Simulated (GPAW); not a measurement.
A run of GPAW 26.7.0 is set up as follows.

File run.py:

```python
from ase import Atoms
from ase.eos import EquationOfState
from ase.io import Trajectory
from ase.units import GPa
from gpaw import GPAW, PW

atoms = Atoms(['Ga', 'Ga'],
              cell=[[2.7784220849, 0.0, 0.0],
                    [0.0, 3.28160879, 0.0],
                    [-1.3434310986, 0.0, 3.9902731763]],
              scaled_positions=[[0.13459627, 0.75, 0.77016683],
                                [0.86540373, 0.25, 0.22983317]],
              pbc=True)

traj = Trajectory('eos.traj', 'w')
volumes, energies = [], []
for x in [0.94, 0.96, 0.98, 1.0, 1.02, 1.04, 1.06]:
    a = atoms.copy()
    a.set_cell(atoms.cell * x**(1 / 3), scale_atoms=True)
    calc = GPAW(mode=PW(600),
                xc='MGGA_X_R2SCAN+MGGA_C_R2SCAN',
                kpts={'size': (8, 7, 6), 'gamma': True},
                occupations={'name': 'fermi-dirac', 'width': 0.05},
                nbands=10,
                convergence={'density': 1e-05, 'energy': 1e-05},
                maxiter=150,
                txt=f'eos-{x:.2f}.txt')
    a.calc = calc
    energies.append(a.get_potential_energy(force_consistent=True))
    volumes.append(a.get_volume())
    p = -a.get_stress()[:3].mean() / GPa
    calc.write(f'eos-{x:.2f}.gpw')
    traj.write(a)
    print(f'{x:.2f} {volumes[-1]:10.4f} A^3 {energies[-1]:14.6f} eV {p:9.3f} GPa', flush=True)

v0, e0, B = EquationOfState(volumes, energies, eos='birchmurnaghan').fit()
print(f'V0 = {v0:.4f} A^3, E0 = {e0:.6f} eV, B0 = {B / GPa:.2f} GPa')
```

Potentials or basis: GPAW PAW data sets (gpaw-data 1.2.1), pw.

Command:

```sh
$ OMP_NUM_THREADS=1 python run.py
```

Task: What does it give for the equilibrium volume?

Result: 18.23 Å³/atom (rough: see the caveat).

Task: Predict the bulk modulus at fixed shape and positions.

Result: 63 GPa (rough).

Energy against volume, from the lowest point:
```tsv
volume (Å³/atom)	energy (meV/atom)
17.100	16.29
17.463	7.14
17.827	1.87
18.191	0.00
18.555	1.05
18.919	4.55
19.283	10.15
```

Caveat: the cell was scaled at fixed shape and fractional positions, which overstates the stiffness of a crystal with free parameters, most of all of layers and chains; the PAW data sets were made with another functional, which shifts forces and pressure a little.

Time and hardware: the r2SCAN equation of state behind this (2 atoms in its input) took 12 min on one thread of Arm Neoverse V2. The host was shared with other jobs.
